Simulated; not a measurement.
## A run on Hf$_{3}$N$_{2}$ that went wrong

Intended: Hf$_{3}$N$_{2}$, r2SCAN, plane waves and PAW. The input:

```yaml
crystal:
  lattice:
    - [1.5994260774, 0.9234290764, 7.7548432223]
    - [-1.5994260774, 0.9234290764, 7.7548432223]
    - [0.0, -1.8468581527, 7.7548432223]
  atoms:
    - { symbol: Hf, position: [0.8146445102, 0.7585954999, 0.7594063075] }
    - { symbol: Hf, position: [0.236702977, 0.2033403238, 0.2264409999] }
    - { symbol: Hf, position: [0.0506804605, -0.0122052793, -0.0472154096] }
    - { symbol: "N", position: [0.5762128094, 0.6151254038, 0.6277859628] }
    - { symbol: "N", position: [0.407116859, 0.4117109835, 0.3654087977] }
basis:
  ecutwfc: 500
kpoints:
  mp_grid: { grid: [6, 6, 6] }
hamiltonian:
  xc: r2scan
scf:
  occupations: { method: gaussian, width: 0.1 }
output:
  forces: true
  stress: true
  eigenvalues: true
relax:
  adjacent_minimum: "off"
  f_tol: 0.005
  max_steps: 1
  cell: { stress_tol: 0.05 }
```

Command:

```bash
dft run input.yaml --threads 1 --pin off --max-ram 2560MiB --backend cpu --events-out ev --progress --plain --runs-dir out
```

The program printed (HF is the Harris–Foulkes energy, dr2 the density residual in eV):

```text
Pseudopotential: N, paw, valence charge 5, recommended cutoff 500 eV (meta_gga)
Crystal: 5 atoms, lattice volume = 68.721 Å³
Basis set: ecut = 500 eV, 1733 PW (Γ), FFT grids on a1−a3, a2−a3, a3, exchange–correlation on 96×96×240 points (64 copies of the dense FFT grid, shifted against one another)
Bands: 53, of which v1, the nominal top of the filled ones, is band 44 counted from 1 (43 counted from 0)
Symmetry: 1 space group operations
Space group: P1 (ITA 1), of the structure as read, at distance tolerance 4.1e-5 Å
k-points: 112 of 216 (time reversal used)
PAW frozen core: Hf, regenerated for the run's functional (the file was generated under x = pbe(κ = 0.804, μ = 0.2195), c = pbe(β = 0.0667))
PAW frozen core: N, regenerated for the run's functional (the file was generated under x = pbe(κ = 0.804, μ = 0.2195), c = pbe(β = 0.0667))
Initial density: superposition of atomic densities, corrected by the library's trained network
SCF iter   1: HF=-47976.119428 eV  Δρ=1.28e-2  dr2=2.64e-1  dr2_τ=2.84e-1
SCF iter   2: HF=-47976.221611 eV  Δρ=8.12e-3  dr2=1.20e-1  dr2_τ=3.42e-3
SCF iter   3: HF=-47976.216507 eV  Δρ=5.29e-3  dr2=5.83e-2  dr2_τ=9.97e-4
SCF iter   4: HF=-47976.214626 eV  Δρ=1.46e-3  dr2=4.23e-3  dr2_τ=8.17e-5
   ...
SCF iter  14: HF=-47976.214067 eV  Δρ=4.31e-7  dr2=2.72e-10  dr2_τ=1.36e-11
SCF iter  15: HF=-47976.214067 eV  Δρ=1.92e-7  dr2=5.68e-11  dr2_τ=2.20e-12
SCF iter  16: F=-47976.214067 eV  HF=-47976.214067 eV  Δρ=8.81e-8  dr2=1.40e-11  dr2_τ=3.00e-13
SCF 1 converged in 16 iterations: F = -47976.214067 eV  dr2 = 1.40e-11
relax step   1: F+E_penalty+E_count = -47976.21406686 eV  Δ(F+E_penalty+E_count) = +0.000e0 eV  max|allowed force component| = 2.187e0 eV/Å  Δτ_max = 0.0000 Å  P = +5.739 GPa  Ω = 68.721 Å³  (16 SCF iters, accepted)
Step failed. What follows is not a result of the run: it is the report of the last solve that finished, which converged after 16 SCF iterations.
Free energy (F): -47976.214067 eV
E sigma→0 (E₀):  -47976.208850 eV
Entropy (-TS):   -0.010434 eV (-2.087 meV/atom)
Fermi energy:    22.046848 eV
--- Forces (eV/Å), atoms counted from 1 ---
  atom   1  Hf    -0.74885733    -0.00071151     0.65930953
  atom   2  Hf    -0.73872665    -0.09052976    -1.10395486
  atom   3  Hf    -1.72246041    -1.29730429     1.59230496
  atom   4  N      2.18674088     1.48086732     0.72792948
  atom   5  N      1.02330869    -0.09232186    -1.87560212
--- Stress (GPa, compression-positive) ---
        6.849000       0.971071      -2.231477
        0.971072       6.483617      -1.810764
       -2.231477      -1.810764       3.883628
  P = ⅓ Tr σ = 5.7387 GPa (57.387 kbar)
```

Problem. What is the cause?
A. A Hubbard U on a species that isn't in the cell
B. A relaxation cut at too few steps
C. A Hubbard U on a shell that the atom lacks
D. A functional's name that the program doesn't know
E. One k-point for a metal

Solution. B. Forces or stress still stood over their tolerances at the last step allowed. The cure is more steps.

Mended input, as a difference:

```diff
 relax:
-  max_steps: 1
+  max_steps: 100
```

The mended run converges, with a pressure of 0.00 GPa, no gap.

The mended run took 11 min on 1 thread of Oxide Virtual Turin-like Processor (Zen 5), with other jobs on the host, peak memory 0.76 GiB.